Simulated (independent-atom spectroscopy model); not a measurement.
Simulated without chemical shifts from Dirac-Slater cross sections, dipole angular factors and TPP-2M paths; analyser transmission is flat. The TPP-2M gap parameter is set to 0, which shortens the paths if the solid is an insulator. Listed are full shells bound by more than 14 eV, with kinetic energy above 150 eV and area above 1 % of the strongest (a doublet is listed only if both partners pass the cuts on binding and kinetic energy, and then whole if its stronger partner passes 1 %); Auger lines and the 2s levels of N, O and F are left out, and shallow levels are bands in real solids. Conditions: photon energy 1486.7 eV, 90° between source and analyser; density 3.492 g/cm³.

Q: Which composition gives this spectrum?

```
binding energy (eV)  relative intensity
               18.3                 5.9
               34.8                 5.3
               40.4                17.5
               41.9                12.2
              103.3                26.3
              169.4                 7.8
              294.6                36.9
              297.3                18.9
              378.6                35.1
              532.0                58.9
              573.0               100.0
              583.4                68.6
              820.8                48.9
              870.8                22.0
             1006.0                14.4
```

In this model the signal per atom, relative to the largest, is 0.185 for the peak at 294.6, 1.00 for the peak at 573.0, 0.196 for the peak at 532.0.

A. K₂Te₃O₃
B. K₂Te₃O
C. K₂TeO₃
D. KTeO₄

A: C. Assignments: 18.3 K 3p, 34.8 K 3s, 40.4 Te 4d5/2, 41.9 Te 4d3/2, 103.3 Te 4p, 169.4 Te 4s, 294.6 K 2p3/2, 297.3 K 2p1/2, 378.6 K 2s, 532.0 O 1s, 573.0 Te 3d5/2, 583.4 Te 3d3/2, 820.8 Te 3p3/2, 870.8 Te 3p1/2, 1006.0 Te 3s. Intensity over signal per atom gives K 36.9/0.185 ≈ 200, Te 100.0/1.00 ≈ 100, O 58.9/0.196 ≈ 300, in the ratio 2 : 1 : 3.
